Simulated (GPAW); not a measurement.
Runs of GPAW 26.7.0 on TiC. Symmetry: Fm-3m, No. 225, cubic system. Conventional cell: a = 4.331 Å, b = 4.331 Å, c = 4.331 Å, α = 90.00°, β = 90.00°, γ = 90.00°. Around Ti (site symmetry m-3m) lie 6 C at 2.17 Å. C (site symmetry m-3m) has 6 Ti at 2.17 Å as nearest neighbours. The cell is a database's computed one.

```csv
task,level,potentials or basis,cell,band path,band points,optimizer,fmax,max steps,gap on the mesh (eV),pressure (GPa),relaxed volume (Å³/atom)
band structure,revPBE,"the program's PAW data sets (release 1.2.1) made for this functional, pw",as given,"GXWKGLUWLK,UX",80,-,-,-,-,(a),-
relaxation of cell and atoms,LDA,"the program's PAW data sets (release 1.2.1) made for this functional, pw",relaxed,-,-,LBFGS,0.05 eV/Å,40,none,0.4,9.69
band structure,RPBE,"the program's PAW data sets (release 1.2.1) made for this functional, pw",as given,"GXWKGLUWLK,UX",80,-,-,-,-,5.6,-
relaxation of cell and atoms,RPBE,"the program's PAW data sets (release 1.2.1) made for this functional, pw",relaxed,-,-,BFGS,0.05 eV/Å,60,none,0.1,10.38
band structure,PBEsol,"PAW data sets generated in the run's folder for this functional, pw",as given,"GXWKGLUWLK,UX",100,-,-,-,-,(b),-
relaxation of cell and atoms,PBEsol,"PAW data sets generated in the run's folder for this functional, pw",relaxed,-,-,BFGS,0.05 eV/Å,60,none,0.1,9.93
band structure,LDA,"the program's PAW data sets (release 1.2.1) made for this functional, pw",as given,"GXWKGLUWLK,UX",80,-,-,-,-,-11.8,-
```

Alike in all rows: no spin polarisation; k mesh 11 × 11 × 11; cutoff (eV) 800; smearing fermi-dirac 0.05 eV.

Q: Estimate the missing entries.

A: (a) 4.4; (b) -5.9.

Caveats: the real-space grid changes only in steps as the cell moves (some runs).

A gap of «none» marks a metal or a gap under the smearing width.

Runs at the PBE level aren't shown here.

Wall times with 2 atoms in the input: RPBE band structure, 33 s; LDA band structure, 34 s; revPBE band structure, 35 s; PBEsol band structure, 38 s; LDA cell relaxation, 50 s; PBEsol cell relaxation, 51 s; RPBE cell relaxation, 67 s. They ran on one thread of Arm Neoverse V1. Each time covers all that its run computed. The hosts were shared, so the times are rough.
